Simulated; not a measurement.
Crystal: SrTl.

```xyz
2
Lattice="4.0320 0.0000 0.0000 0.0000 4.0320 0.0000 0.0000 0.0000 4.0320" Properties=species:S:1:pos:R:3 pbc="T T T"
Tl    2.0160    2.0160    2.0160
Sr    0.0000    0.0000    0.0000
```

Base run:

- Program: an electronic-structure code
- Functional: PBEsol
- Potentials or basis: built-in PAW
- Cutoff: 420 eV (not typed: the program's choice for these potentials)
- k mesh: 7 × 7 × 7
- Occupations: fermi-dirac, width 0.05 eV
- Spin: no spin polarisation

Its results: band gap on the k mesh none (metal or under the smearing width); pressure -0.5 GPa.

**Question.** After a change of settings the same cell gave: band gap on the k mesh none (metal or under the smearing width); pressure 3.0 GPa. Which change was it?
A. functional from PBEsol to RPBE
B. functional from PBEsol to LDA
C. functional from PBEsol to r2SCAN; cutoff from 420 eV (not typed: the program's choice for these potentials) to 500 eV (not typed: the program's choice for these potentials)

**Answer.** A.

RPBE binds less tightly than PBEsol, so the same cell stands under more pressure.

Caveats: spin-orbit coupling is left out, which moves the levels of the heavy elements; the PAW data sets come from PBE, with cores solved anew for the run's functional, which leaves a small shift of forces and pressure.

Runs at the PBE level aren't shown here.

Run times: 6 timed runs behind this (inputs of 2 atoms) took 2.9 to 5.9 s of wall time each (median 4.1 s), on 2 threads of Intel Xeon at 2.7 GHz. Of these: PBEsol band structure, 3.2 s; LDA band structure, 3.5 s; RPBE band structure, 5.3 s; r2SCAN band structure, 5.9 s. The times give a sense of scale, and aren't a controlled comparison. The hosts were shared, and the program was a development build.
